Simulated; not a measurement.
AlGaP2 (P-4m2) from a database of computed structures at its r2SCAN geometry, run in a PAW code at 3 levels of theory. No magnetic order and no zero-point or thermal motion.

The HSE06+SOC input:
```yaml
crystal:
  lattice:
    - [3.8678887006, 0.0, 0.0]
    - [0.0, 3.8678887006, 0.0]
    - [0.0, 0.0, 5.4587084584]
  atoms:
    - { symbol: Al, position: [0.5, 0.5, 0.5] }
    - { symbol: Ga, position: [0.0, 0.0, 0.0] }
    - { symbol: P, position: [0.0, 0.5, 0.2501868826] }
    - { symbol: P, position: [0.5, 0.0, 0.7498131174] }
kpoints:
  mp_grid: { grid: [4, 4, 4] }
  band_path:
    path:
      - [0.0, 0.0, 0.0]
      - [0.0, 0.5, 0.0]
      - [0.5, 0.5, 0.0]
      - [0.0, 0.0, 0.5]
      - [0.0, 0.5, 0.5]
      - [0.5, 0.5, 0.5]
      - [0.463542, 0.463542, 0.0]
      - [0.0, 0.0, 0.05]
    npoints: 1
hamiltonian:
  xc: hse06
scf:
  occupations: { method: fixed }
  n_extra_bands: 10
magnetization:
  noncollinear: true
  spin_orbit: true
output:
  eigenvalues: true
```

Main results, then, where recorded, the levels near the gap in eV from the Fermi energy (columns number the bands from 0), one row a point of the path (Γ, X, M, Z, R, A, M–Γ (0.07), Γ–Z (0.10)):
```
Crystal: 4 atoms, lattice volume = 81.665 Å³
Symmetry: 8 space group operations + 8 with time reversal
Magnetic group: BNS 115.284 (UNI 944)
```
```
Basis set: ecut = 420 eV, 1611 PW (Γ)
k-points: 18 of 64 (time reversal used)
Exchange kernel: α = 0.2500, screened, ω = 0.2079 Å⁻¹, Wigner–Seitz truncation, v(0) = 1036.3529 eV·Å³, q-mesh 4×4×4
hybrid outer 1: dexx = +1.119e-2 eV, tail = 2.89e-5 eV
hybrid outer 2: dexx = +8.222e-7 eV, tail = 1.44e-7 eV, Δε = 2.22e-3 eV
hybrid SCF converged: 2 outer / 10 inner (+5 warm-up)
Free energy (F): -5835.278184 eV
Fermi energy:    5.561933 eV
```
```tsv
band_18	band_19	band_20	band_21	band_22	band_23	band_24	band_25	band_26	band_27	band_28	band_29	band_30	band_31
-2.638	-2.638	-0.086	-0.086	-0.009	-0.009	0.000	0.000	2.327	2.327	2.654	2.654	3.705	3.705
-3.376	-3.376	-3.326	-3.326	-1.174	-1.174	-1.095	-1.095	4.266	4.266	4.383	4.383	6.758	6.758
-2.629	-2.629	-2.607	-2.607	-2.601	-2.601	-2.586	-2.586	2.264	2.264	2.275	2.275	2.415	2.415
-1.773	-1.773	-1.772	-1.772	-1.499	-1.499	-1.463	-1.463	3.088	3.088	3.432	3.432	4.786	4.786
-1.121	-1.121	-1.077	-1.077	-0.995	-0.995	-0.937	-0.937	2.577	2.577	3.555	3.555	5.448	5.448
-3.749	-3.749	-3.578	-3.578	-3.370	-3.370	-3.339	-3.339	5.294	5.294	5.297	5.297	6.222	6.222
-2.677	-2.669	-2.661	-2.647	-2.584	-2.581	-2.578	-2.572	2.263	2.265	2.377	2.383	2.529	2.529
-2.627	-2.627	-0.138	-0.138	-0.056	-0.056	-0.029	-0.029	2.315	2.315	2.712	2.712	3.763	3.763
```

The HSE06+SOC gap is indirect, 2.26 eV (Γ to M–Γ (0.07 of the way from M)), below the direct gap of 2.33 eV at Γ.

DDH-PBE0. Against the first input these blocks differ (the band path and keys that only write files left aside):
```yaml
crystal:
  # lattice and atoms as above
  host: atoms
hamiltonian:
  xc:
    exchange: pbe
    correlation: pbe
    exx: { coeff: inverse_dielectric }
scf:
  occupations: { method: fixed }
  n_extra_bands: 5
output:
  forces: true
  stress: true
  eigenvalues: true
```
(magnetization left out)

```
ε∞ on k-mesh 4×4×2 of a primitive cell: xx 9.2189, yy 9.2189, zz 9.2026; 3/Tr ε∞, of that cell with its empty space = 0.108536406032169
Basis set: ecut = 420 eV, 1611 PW (Γ)
k-points: 18 of 64 (time reversal used)
hybrid outer 1: dexx = +1.447e-3 eV, tail = 1.19e-6 eV
hybrid outer 2: dexx = +1.902e-8 eV, tail = 3.40e-9 eV, Δε = 4.61e-4 eV, ΔF = 7.82e-4 eV/Å
hybrid SCF converged: 2 outer / 11 inner (+2 warm-up)
Free energy (F): -5835.021542 eV
Fermi energy:    5.653375 eV
--- Forces (eV/Å), atoms counted from 1 ---
  atom   1  Al      0.00000      0.00000      0.00000
  atom   2  Ga      0.00000      0.00000      0.00000
  atom   3  P       0.00000      0.00000      0.06547
  atom   4  P       0.00000      0.00000    -0.06547
--- Stress (GPa, compression-positive) ---
        1.439321       0.000000       0.000000
        0.000000       1.439321       0.000000
        0.000000       0.000000       0.743388
  P = ⅓ Tr σ = 1.2073 GPa (12.073 kbar)
```
```tsv
band_9	band_10	band_11	band_12	band_13	band_14	band_15
-2.502	-0.021	0.000	0.000	2.261	2.496	3.497
-3.238	-3.197	-1.095	-1.041	4.068	4.213	6.531
-2.487	-2.477	-2.477	-2.456	2.200	2.200	2.287
-1.680	-1.680	-1.406	-1.406	2.943	3.308	4.597
-1.035	-1.009	-0.926	-0.900	2.390	3.388	5.266
-3.596	-3.405	-3.222	-3.222	5.158	5.158	5.913
-2.536	-2.527	-2.452	-2.446	2.182	2.308	2.410
-2.492	-0.094	-0.028	-0.028	2.238	2.567	3.554
```

The DDH-PBE0 gap is indirect, 2.18 eV (Γ to M–Γ (0.07 of the way from M)), below the direct gap of 2.26 eV at Γ. With the atoms held, the mean pressure is +1.2 GPa (compression positive). The stress of a hybrid is loosely converged here.

Hartree-Fock. Against the first input these blocks differ (the band path and keys that only write files left aside):
```yaml
hamiltonian:
  xc: hf
scf:
  occupations: { method: fixed }
  n_extra_bands: 5
output:
  forces: true
  stress: true
  eigenvalues: true
```
(magnetization left out)

```
Basis set: ecut = 420 eV, 1611 PW (Γ)
k-points: 18 of 64 (time reversal used)
hybrid outer 1: dexx = +8.616e-1 eV, tail = 6.07e-3 eV
hybrid outer 2: dexx = +1.023e-3 eV, tail = 6.43e-5 eV, Δε = 5.56e-2 eV, ΔF = 7.43e-2 eV/Å
hybrid outer 3: dexx = +1.042e-5 eV, tail = 3.44e-7 eV, Δε = 4.11e-3 eV, ΔF = 2.46e-4 eV/Å
hybrid outer 4: dexx = +8.056e-8 eV, tail = 4.24e-9 eV, Δε = 1.64e-4 eV, ΔF = 1.04e-4 eV/Å
hybrid SCF converged: 4 outer / 23 inner (+4 warm-up)
Free energy (F): -5758.951095 eV
Fermi energy:    3.838696 eV
--- Forces (eV/Å), atoms counted from 1 ---
  atom   1  Al      0.00000      0.00000      0.00000
  atom   2  Ga      0.00000      0.00000      0.00000
  atom   3  P       0.00000      0.00000      0.14644
  atom   4  P       0.00000      0.00000    -0.14644
--- Stress (GPa, compression-positive) ---
        4.535415       0.000000       0.000000
        0.000000       4.535415       0.000000
        0.000000       0.000000       4.198734
  P = ⅓ Tr σ = 4.4232 GPa (44.232 kbar)
```
```tsv
band_9	band_10	band_11	band_12	band_13	band_14	band_15
-3.290	-0.051	-0.051	0.000	7.783	8.449	9.928
-4.080	-3.960	-1.533	-1.262	10.345	10.364	13.002
-3.278	-3.205	-3.205	-3.139	7.708	7.708	8.101
-2.204	-2.204	-1.775	-1.775	8.903	9.119	10.832
-1.471	-1.324	-1.149	-1.136	8.541	9.478	11.539
-4.500	-4.464	-4.001	-4.001	11.115	11.115	12.960
-3.296	-3.273	-3.181	-3.133	7.722	7.830	8.213
-3.277	-0.082	-0.082	-0.068	7.788	8.487	9.990
```

Hartree-Fock gives an indirect gap of 7.71 eV, from Γ to M; the least direct gap is 7.78 eV at Γ. The mean pressure at these positions is +4.4 GPa, compression counted positive. (The program warns that its thresholds are loose for a hybrid's stress.)

Totals of different functionals, or with and without spin-orbit coupling, can't be compared.

Only the levels marked +SOC include spin-orbit coupling.

The meshes of the hybrids are coarse, so their gaps aren't converged to the digits shown.

Time and hardware: 7 timed runs behind this (inputs of 4 atoms) took 12 s to 12 min of wall time each (median 2.1 min), on 2 threads of Arm Neoverse N1 or Intel Xeon Platinum 8488C (Sapphire Rapids). For example: PBE band structure, 12 s; PBE relaxation, 27 s; r2SCAN relaxation, 36 s. Launch command: `dft run input.yaml --threads 2 --pin off --max-ram 2211MiB --backend cpu --events-out ev --progress --plain --runs-dir out`. The times give a sense of scale, and aren't a controlled comparison. The machines were shared, so the times are rough. The program was a development build.
